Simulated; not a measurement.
**Band structure of CdAg**

```xyz
2
Lattice="3.3527 0.0000 0.0000 0.0000 3.3527 0.0000 0.0000 0.0000 3.3527" Properties=species:S:1:pos:R:3 pbc="T T T"
Cd    1.6764    1.6764    1.6764
Ag    0.0000    0.0000    0.0000
```

Atoms are numbered in the order listed.

Structure from Materials Project entry mp-2642 (possibly hypothetical), not relaxed further.

All numbers below come from DFT, r2SCAN, all-electron LAPW, scalar-relativistic.

Sampling and basis: a Γ-centred 11×11×11 k mesh, Fermi–Dirac smearing of 0.05 eV, basis error target 1 meV/atom, no spin polarisation.

Points in fractions of the reciprocal vectors of this cell: Γ (0, 0, 0), X (0, 0.5, 0), M (0.5, 0.5, 0), R (0.5, 0.5, 0.5). The path joins them by straight lines in the order Γ–X–M–Γ–R–X–R–M; legs that retrace an earlier one aren't tabulated. Energies are in eV from the Fermi level.

Problem. List the levels at Γ between -14 and 4 eV.

Solution. -9.84 (×2), -9.15 (×3), -8.88, -5.44 (×2), -4.56 (×3).

Problem. List the levels at X between -14 and 4 eV.

Solution. -9.63, -9.34, -9.28 (×2), -9.04, -6.13, -5.66, -5.19 (×2), -4.73, -4.71, -2.97.

Problem. List the levels at R between -14 and 4 eV.

Solution. -9.61 (×3), -8.77 (×2), -5.97 (×3), -4.29 (×2), 2.67.

Problem. What is the band gap?

Solution. none: with an odd electron count and no spin polarisation the bands can't all be full, a metal in this set-up (spin order or a larger cell could open a gap).

Time and hardware: the run behind this (2 atoms in its input) took 38 s of wall time on one thread of Arm Neoverse V1. Command: `dft run input.yaml --threads 1 --pin off --max-ram 2048MiB --backend cpu --events-out ev --progress --plain --runs-dir out`. The host was shared, and the program was a development build.
